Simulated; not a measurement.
Structure: Ba₃Nb₂CdO₉ (P-3m1) from a database of computed structures, at its r2SCAN minimum. Space group P-3m1 (No. 164), trigonal; a = 5.891 Å, c = 7.272 Å in the conventional setting, 14.57 Å³ an atom. Ba has 12 O at 2.91–2.95 Å; Ba has 12 O at 2.95–3.03 Å; Nb has 6 O at 1.91–2.10 Å; Cd has 6 O at 2.25 Å; O has 1 Nb at 1.91 Å and 1 Cd at 2.25 Å and 4 Ba at 2.91–3.03 Å; O has 2 Nb at 2.10 Å and 4 Ba at 2.95–2.96 Å.

4 runs of the program on this cell differ in the functional (and in the settings that go with it). Levels are in eV from each run's valence top; v1 is the last filled band, c1 the first empty one.

Run A, mean stress 0.0 GPa (compression positive):

| point | v4 | v3 | v2 | v1 | c1 | c2 |
| --- | --- | --- | --- | --- | --- | --- |
| Γ | -0.44 | -0.29 | -0.29 | -0.17 | 3.50 | 3.68 |
| M | -0.67 | -0.34 | -0.17 | -0.07 | 3.86 | 4.40 |
| K | -0.75 | -0.34 | -0.34 | -0.33 | 4.40 | 4.46 |
| A | -0.09 | -0.04 | 0.00 | 0.00 | 3.61 | 3.78 |

Run B, mean stress -1.7 GPa (compression positive):

| point | v4 | v3 | v2 | v1 | c1 | c2 |
| --- | --- | --- | --- | --- | --- | --- |
| Γ | -0.46 | -0.30 | -0.30 | -0.18 | 4.49 | 4.69 |
| M | -0.70 | -0.38 | -0.21 | -0.07 | 4.89 | 5.49 |
| K | -0.80 | -0.35 | -0.35 | -0.34 | 5.50 | 5.56 |
| A | -0.11 | -0.04 | 0.00 | 0.00 | 4.62 | 4.80 |

Run C, mean stress -1.7 GPa (compression positive):

| point | v4 | v3 | v2 | v1 | c1 | c2 |
| --- | --- | --- | --- | --- | --- | --- |
| Γ | -0.46 | -0.31 | -0.31 | -0.18 | 5.24 | 5.44 |
| M | -0.70 | -0.38 | -0.21 | -0.07 | 5.65 | 6.25 |
| K | -0.81 | -0.36 | -0.36 | -0.35 | 6.27 | 6.33 |
| A | -0.11 | -0.04 | 0.00 | 0.00 | 5.38 | 5.56 |

Run D, mean stress +3.1 GPa (compression positive):

| point | v4 | v3 | v2 | v1 | c1 | c2 |
| --- | --- | --- | --- | --- | --- | --- |
| Γ | -0.44 | -0.29 | -0.29 | -0.16 | 3.09 | 3.28 |
| M | -0.67 | -0.34 | -0.16 | -0.07 | 3.46 | 3.99 |
| K | -0.74 | -0.34 | -0.34 | -0.33 | 4.00 | 4.06 |
| A | -0.09 | -0.04 | 0.00 | 0.00 | 3.20 | 3.37 |

Problem. Match the runs to PBE, r2SCAN, HSE06, PBE0.

Solution. A is r2SCAN, B is HSE06, C is PBE0, D is PBE. In order of the gap: PBE 3.09, r2SCAN 3.50, HSE06 4.49, PBE0 5.24 eV. The stress vanishes for r2SCAN, which relaxed the cell.

Calculated for a static, non-magnetic cell.

The runs are scalar-relativistic, without spin-orbit coupling.

The stress of a hybrid is loosely converged in these runs.

The meshes of the hybrids are coarse, so their gaps aren't converged to the digits shown.

Wall-clock times with 15 atoms in the input: r2SCAN single point, 4.4 s; PBE band structure, 4.5 s; PBE relaxation, 9.7 s; r2SCAN relaxation, 13 s; HSE06 single point, 2.3 min; PBE0 single point, 2.3 min. They ran on one NVIDIA H100 GPU, with 2 threads of AMD EPYC 7R13 (Zen 3). The times give a sense of scale, and aren't a controlled comparison. The hosts were shared, and the program was a development build.
